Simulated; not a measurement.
**BeS: the effect of functional**

Crystal: BeS.

```
S Be
1.0
     0.00000    2.45691    2.45691
     2.45691    0.00000    2.45691
     2.45691    2.45691    0.00000
S Be
1 1
Cartesian
  3.6854 3.6854 3.6854
  0.0000 0.0000 0.0000
```

The cell isn't the ideal one: volume scaled by 1.04.

Alike in all runs:

```yaml
Program: an electronic-structure code
Task: single point
Potentials_or_basis: all-electron LAPW, scalar-relativistic
Basis_error_allowed: 0.001 eV/atom
k_mesh: 9 × 9 × 9
Occupations: fermi-dirac, width 0.05 eV
Spin: no spin polarisation
```

```csv
functional,cutoff,gap on the mesh (eV),pressure (GPa)
LDA,219 eV (chosen from the basis error),3.07,-6.5
PBEsol,219 eV (chosen from the basis error),3.10,-4.2
r2SCAN,218 eV (chosen from the basis error),?,?
```

**Question.** What does the run with functional r2SCAN give?

**Answer.** gap on the mesh 3.74 eV; pressure -2.5 GPa.

Caveats: an odd mesh through Γ misses points on the zone boundary, where band edges often lie.

Wall times with 2 atoms in the input: PBEsol single point, 9.7 s; r2SCAN single point, 13 s; LDA single point, 13 s. They ran on one thread of Intel Xeon at 2.5 GHz (Skylake/Cascade Lake). This isn't a like-for-like benchmark. The hosts were shared, and the program was a development build.
